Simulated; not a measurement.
Computed with DFT PBE, scalar-relativistic, plane waves, PAW. Settings: cutoff 420 eV, Γ-centred meshes spaced at most about 0.3 Å⁻¹, and about 0.25 Å⁻¹ or finer for metals (2π included), Gaussian smearing. No spin polarisation.

Temperature and zero-point effects are left out.

Two relaxed structures of Mo3Ir:

A.

```
CELL_PARAMETERS angstrom
5.64865 0.00000 0.00000
-2.82432 4.89187 0.00000
0.00000 0.00000 4.47769
ATOMIC_POSITIONS crystal
Mo 0.83461 0.66921 0.25000
Mo 0.16539 0.83461 0.75000
Mo 0.33079 0.16539 0.25000
Mo 0.16539 0.33079 0.75000
Mo 0.83461 0.16539 0.25000
Mo 0.66921 0.83461 0.75000
Ir 0.33333 0.66667 0.25000
Ir 0.66667 0.33333 0.75000
```

B.

```
CELL_PARAMETERS angstrom
3.95388 0.00000 0.00000
0.00000 3.95388 0.00000
0.00000 0.00000 3.95388
ATOMIC_POSITIONS crystal
Mo 0.00000 0.50000 0.50000
Mo 0.50000 0.00000 0.50000
Mo 0.50000 0.50000 0.00000
Ir 0.00000 0.00000 0.00000
```

Question: Which form is favoured at zero pressure, and by what margin per atom?

Answer: B is lower, by 50 meV/atom. A has the Ni3Sn (D0_19) type, space group P6_3/mmc (No. 194), 15.5 Å³/atom and no gap on its mesh; B has the Cu3Au (L1_2) type, space group Pm-3m (No. 221), 15.5 Å³/atom and no gap. Counting all near atoms (those within 1.25 times the shortest distance at each site), A and B both have Mo 12, Ir 12. Both come from invented guesses. The lowest form computed isn't among them: it has the A15 type, space group Pm-3n (No. 223), 15.5 Å³/atom, is reached from a Materials Project cell and lies 87 meV/atom below the best shown.

These runs have no spin–orbit coupling, which can matter for Ir. Cells relaxed within their symmetry can be saddle points. Some candidate types were left out of the draw beforehand, so a known form may be missing.
